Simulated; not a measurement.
Strain response of Rb2Te

These are results of an electronic-structure code, DFT PBEsol, scalar-relativistic, plane waves, PAW, not measurements. Settings: 420 eV cutoff, 6×6×4 k-mesh, Gaussian smearing of 0.02 eV, no spin polarisation.

Reference structure (relaxed):

```
Rb Te
1.0
     4.21290    4.21290    0.00000
    -4.21290    4.21290    0.00000
     0.00000    0.00000    8.42580
Rb Te
4 2
Cartesian
  -2.1065 2.1065 6.3194
  2.1065 2.1065 6.3194
  2.1065 2.1065 2.1065
  -2.1065 2.1065 2.1065
  0.0000 0.0000 0.0000
  0.0000 4.2129 4.2129
```

Deformation: uniaxial strain along c, with the lengths of a and b and the atoms relaxed and the angles held, all within the symmetry that the strain leaves. Energies are extrapolated to zero smearing. Stress is positive in compression, on the Cartesian axes of the cell above. Gaps are Kohn–Sham gaps over the whole zone.

Spin-orbit coupling is left out, which matters for the bands and energies of heavy elements.

```
strain (%)  ΔE (meV/atom) a (Å) b (Å) c (Å)  σxx (GPa)  σyy (GPa)  σzz (GPa) gap (eV)
      -4.5            5.3  6.043  6.043  8.047       0.00       0.00       0.72      1.89
      -3.0            2.4  6.016  6.016  8.173       0.00       0.00       0.49      1.89
      -1.5            0.6  5.990  5.990  8.299       0.00       0.00       0.25      1.90
      +0.0            0.0  5.958  5.958  8.426       0.03       0.03       0.03      1.90
      +1.5              ?      ?      ?  8.552          ?          ?          ?         ?
      +3.0              ?      ?      ?  8.679          ?          ?          ?         ?
      +4.5            4.9  5.891  5.891  8.805      -0.01      -0.01      -0.74      1.82
```

Question: Fill in the row at +1.5 %.

Answer: ΔE 0.5 meV/atom; a 5.936 Å; b 5.936 Å; σxx 0.01 GPa; σyy 0.01 GPa; σzz -0.22 GPa; gap 1.88 eV.

Question: Fill in the row at +3.0 %.

Answer: ΔE 2.1 meV/atom; a 5.913 Å; b 5.913 Å; σxx 0.00 GPa; σyy 0.00 GPa; σzz -0.48 GPa; gap 1.85 eV.

Time and hardware: 14 of the runs behind this (inputs of 6 atoms) took 23 to 75 s of wall time each (median 33 s), on one thread (processor not recorded). Of these: PBEsol single point, 23 s; PBEsol cell relaxation (6 runs), 26 to 55 s each. Launch command: `dft run input.yaml --threads 1 --pin off --max-ram 1331MiB --backend cpu --events-out ev --progress --plain --runs-dir out`. Each time covers all that its run computed. The program was a development build.
